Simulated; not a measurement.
# InCo3N: properties at the relaxed cell

One table from this session's results is given with a row withheld; the runs are named, their logs left out.

Computed with an electronic-structure code (DFT PBE, scalar-relativistic, plane waves, PAW, unless a step's input says otherwise).

1 further run of the same task is left out (set aside as unsound or not needed).

**The system as given**

Symmetry: Pm-3m, No. 221, cubic system. The conventional cell has a = 3.849 Å, b = 3.849 Å, c = 3.849 Å, α = 90.00°, β = 90.00°, γ = 90.00°. In (site symmetry m-3m) is surrounded by 12 Co at 2.72 Å. Co (site symmetry 4/mmm) is surrounded by 2 N at 1.92 Å. N (site symmetry m-3m) is surrounded by 6 Co at 1.92 Å.

As a file:

```
CELL_PARAMETERS angstrom
3.84863 0.00000 0.00000
0.00000 3.84863 0.00000
0.00000 0.00000 3.84863
ATOMIC_POSITIONS crystal
In 0.00000 0.00000 0.00000
Co 0.50000 0.50000 0.00000
Co 0.50000 0.00000 0.50000
Co 0.00000 0.50000 0.50000
N 0.50000 0.50000 0.50000
```

It goes back to an entry of the Materials Project, which need not be the stable form.

It is the result of an earlier relaxation at this level (volume 11.40 Å³/atom; gap on the mesh: none (metal), site moments up to 0.9 μB).

Set-up of the first run:

Contents of input.yaml:

```yaml
crystal:
  lattice:
    - [3.848629402, 0.0, 0.0]
    - [0.0, 3.848629402, 0.0]
    - [0.0, 0.0, 3.848629402]
  atoms:
    - { symbol: In, position: [0.0, 0.0, 0.0] }
    - { symbol: Co, position: [0.5, 0.5, 0.0], spin: 1.01 }
    - { symbol: Co, position: [0.5, 0.0, 0.5], spin: 1.01 }
    - { symbol: Co, position: [0.0, 0.5, 0.5], spin: 1.01 }
    - { symbol: "N", position: [0.5, 0.5, 0.5], spin: 0.12 }
basis:
  ecutwfc: 420
kpoints:
  mp_grid: { grid: [10, 10, 10] }
  band_path:
    path:
      - [[0.0, 0.0, 0.0], [0.0, 0.5, 0.0], [0.5, 0.5, 0.0], [0.0, 0.0, 0.0], [0.5, 0.5, 0.5], [0.0, 0.5, 0.0]]
      - [[0.5, 0.5, 0.5], [0.5, 0.5, 0.0]]
    npoints: 14
hamiltonian:
  xc: pbe
scf:
  occupations: { method: gaussian, width: 0.1 }
output:
  forces: true
  stress: true
  eigenvalues: true
  populations: true
  dos: { projected: true, de: 0.02, nscf_kmesh: { grid: [15, 15, 15] } }
  bader: true
magnetization:
  spin_polarized: true
checkpoint:
  read: start.run
  write: ck
  compress: false
  write_wavefunctions: false
  write_every: 100000
```

Among the steps run: Bands, states and charges; Back to the database's cell; The cell scaled to 0.97 of its volume; Volume × 1.03; Volume × 0.94; The cell scaled to 1.06 of its volume; Volume × 0.91; Volume × 1.10; The cell scaled to 0.88 of its volume.

One of the session's tables, all rows but one given; the rest of the session is left out.

It belongs to the step «Equation of state». 

```
volume (Å³/atom)  energy above the lowest point (meV/atom)  pressure (GPa)  largest moment (μB)
          10.033                                     128.6           33.77                 0.72
          10.375                                      68.2           23.12                 0.79
          10.717                                      28.6           14.10                 0.84
          11.059                                       6.7            6.46                 0.88
          11.401                                       0.0            0.00                 0.92
          11.743                                         ?               ?                    ?
          12.085                                      22.5          -10.00                 0.98
          12.541                                      58.3          -15.01                 1.01
```

Estimate the missing values for volume (Å³/atom) = 11.743.

Worked estimate for «energy above the lowest point (meV/atom)». A straight line through the neighbours (11.401, 0.0) and (12.085, 22.5) gives 0.0 + (22.5 − 0.0) × (11.743 − 11.401) / (12.085 − 11.401) = 11.2; a parabola fitted to 4 rows on both sides gives 6.1.

**Answer.** energy above the lowest point (meV/atom): 5.9; pressure (GPa): -5.42; largest moment (μB): 0.95. In «energy above the lowest point (meV/atom)» the line misses by +5.3 and the parabola by +0.2.

To keep in mind: Warnings in the runs' records: stability check not made.

Timing: 10 of the runs behind this (inputs of 5 atoms) needed 25 to 80 s of wall time each (median 30 s), on one thread of Intel Xeon 6975P-C (Granite Rapids), where recorded. Among them: PBE single point (8 runs), 25 to 33 s each; PBE cell relaxation, 80 s. Launch command of the longest: `dft run input.yaml --threads 1 --pin off --max-ram 2560MiB --backend cpu --events-out ev --progress --plain --runs-dir out`. Each time covers all that its run computed. Some hosts were shared, and the program was a development build.
